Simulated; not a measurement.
Input and command of a calculation (plane waves; scalar-relativistic PAW potentials unless the input names others):

```yaml
crystal:
  lattice:
    - [2.8087693, -1.266e-05, -0.00843251]
    - [-1.266e-05, 2.8087693, -0.00843251]
    - [-1.41043009, -1.41043009, 2.01256502]
  atoms:
    - { symbol: Sn, position: [0.0, 0.0, 0.0] }
    - { symbol: As, position: [0.5, 0.5, 0.0] }
basis:
  ecutwfc: 420
kpoints:
  mp_grid: { grid: [9, 9, 12] }
hamiltonian:
  xc: pbesol
scf:
  occupations: { method: gaussian, width: 0.1 }
  max_iter: 60
output:
  forces: true
  eigenvalues: true
  stress: true
```

```bash
dft run input.yaml --threads 4 --pin off --max-ram 10240MiB --backend cpu --events-out ev --progress --plain --runs-dir out
```

Abridged log:
```
Basis set: ecut = 420 eV, 327 PW (Γ), exchange–correlation on 40×40×40 points (8 copies of the dense FFT grid, shifted against one another)
Bands: 19, of which v1, the nominal top of the filled ones, is band 15 counted from 1 (14 counted from 0)
Symmetry: 4 space group operations
k-points: 275 of 972
SCF iter   1: F=—  HF=-10730.310882 eV  |F-HF|=—  |Δ(HF+E_count)|=         —  Δρ=1.07e-1  dr2=7.99e-1  ethr=1.77e-3  ⟨swp⟩=7.5  Hψ=30479  notcnv=0
SCF iter   2: F=—  HF=-10730.086530 eV  |F-HF|=—  |Δ(HF+E_count)|=   2.24e-1  Δρ=6.01e-2  dr2=2.54e-1  ethr=1.77e-3  ⟨swp⟩=2.2  Hψ=8582  notcnv=0  defer=113
SCF iter   3: F=—  HF=-10729.941866 eV  |F-HF|=—  |Δ(HF+E_count)|=   1.45e-1  Δρ=2.94e-3  dr2=1.12e-3  ethr=8.76e-4  ⟨swp⟩=3.3  Hψ=8919  notcnv=0  defer=113
SCF iter   4: F=—  HF=-10729.942269 eV  |F-HF|=—  |Δ(HF+E_count)|=   4.03e-4  Δρ=1.72e-3  dr2=3.75e-4  ethr=3.87e-6  ⟨swp⟩=2.9  Hψ=10465  notcnv=0  defer=113
SCF iter   5: F=—  HF=-10729.941911 eV  |F-HF|=—  |Δ(HF+E_count)|=   3.58e-4  Δρ=2.49e-4  dr2=4.98e-6  ethr=1.29e-6  ⟨swp⟩=2.1  Hψ=9163  notcnv=0  defer=113
SCF iter   6: F=—  HF=-10729.941912 eV  |F-HF|=—  |Δ(HF+E_count)|=   1.40e-6  Δρ=7.04e-5  dr2=2.34e-7  ethr=1.72e-8  ⟨swp⟩=2.7  Hψ=9558  notcnv=0  defer=113
SCF iter   7: F=-10729.941912 eV  HF=-10729.941912 eV  |F-HF|=2.75e-9  |Δ(HF+E_count)|=   6.91e-8  Δρ=4.81e-6  dr2=9.23e-10  ethr=3.45e-10  ⟨swp⟩=11.6  Hψ=31604  notcnv=0
SCF 1 converged in 7 iterations: F = -10729.941912 eV  dr2 = 9.23e-10
SCF converged after 7 iterations
Free energy (F): -10729.941912 eV
Harris-Foulkes:  -10729.941912 eV  (|F-HF|=2.75e-9)
Internal energy: -10729.938874 eV  (E = F + TS)
E sigma→0 (E₀):  -10729.940393 eV
Entropy (-TS):   -0.003038 eV (-1.519 meV/atom)
Fermi energy:    41.415180 eV
--- Forces (eV/Å), atoms counted from 1 ---
  atom   1  Sn     0.00000000     0.00000000     0.00000000
  atom   2  As     0.00000000     0.00000000     0.00000000
--- Stress (GPa, compression-positive) ---
      912.751000       0.406566      -5.479727
        0.406566     912.751000      -5.479727
       -5.479727      -5.479727     887.281296
  P = ⅓ Tr σ = 904.2611 GPa (9042.611 kbar)
```

Question: The run was meant for a cell not far from equilibrium. What should be changed?

Answer: The fault is a lattice far too small (lattice vectors times 0.700). Setting it back cures it. The run converged all the same, with an energy at zero smearing 16.5 eV/atom above the reference's, pressure 904.26 GPa, largest force 0.000 eV/Å, no gap on the mesh, so convergence alone doesn't show that an input is right. A reference run of the cell with lattice vectors 4.0125 0.0000 -0.0120; 0.0000 4.0125 -0.0120; -2.0149 -2.0149 2.8751 Å and the atoms in their places converged with pressure 0.89 GPa, largest force 0.000 eV/Å, no gap on the mesh.

The run took 1.1 s on 4 threads of Intel(R) Xeon(R) 6975P-C (Granite Rapids), with other jobs on the host, peak memory 0.44 GiB.